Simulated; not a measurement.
Runs of the program on SbPt. Symmetry: P6_3/mmc, No. 194, hexagonal system. The conventional cell has a = 4.120 Å, b = 4.120 Å, c = 5.470 Å, α = 90.00°, β = 90.00°, γ = 120.00°. Pt (site symmetry -3m) has 2 Pt at 2.73 Å and 6 Sb at 2.74 Å as nearest neighbours. Around Sb (site symmetry -6m2) lie 6 Pt at 2.74 Å.

```tsv
level	share of exact exchange	gap on the mesh (eV)	pressure (GPa)
r2SCAN0 form with a typed share of exact exchange	0.35	none	1.7
r2SCAN0 form with a typed share of exact exchange	0.15	none	(b)
r2SCAN0	0.25	none	3.0
r2SCAN0 form with a typed share of exact exchange	0	none	6.6
r2SCAN0 form with a typed share of exact exchange	0.5	none	(a)
r2SCAN0 form with a typed share of exact exchange	0.1	none	5.1
```

Alike in all rows: task single point; potentials or basis built-in PAW; no spin polarisation; cell as given; k mesh 4 × 4 × 3; cutoff (eV) 500; smearing fermi-dirac 0.05 eV; the mesh is coarse, so values aren't converged.

Q: Estimate the missing entries.

A: (a) -0.3; (b) 4.5.

Caveats: all runs use coarse meshes; the PAW data sets come from PBE, with cores solved anew for the run's functional, which leaves a small shift of forces and pressure; the thresholds are loose for stress (some runs).

A k mesh can miss the band edges, and the runs leave out spin-orbit coupling on Pt, Sb.

A gap of «none» marks a metal or a gap under the smearing width.

Timing: 6 timed runs behind this (inputs of 4 atoms) needed 12 s to 5.9 min of wall time each (median 85 s), on one thread of Intel Xeon at 2.3 GHz. For example: r2SCAN0 single point, 84 s. Launch command: `dft run input.yaml --threads 1 --pin off --max-ram 3584MiB --backend cpu --events-out ev --progress --plain --runs-dir out`. The hosts were shared with other jobs. The program was a development build.
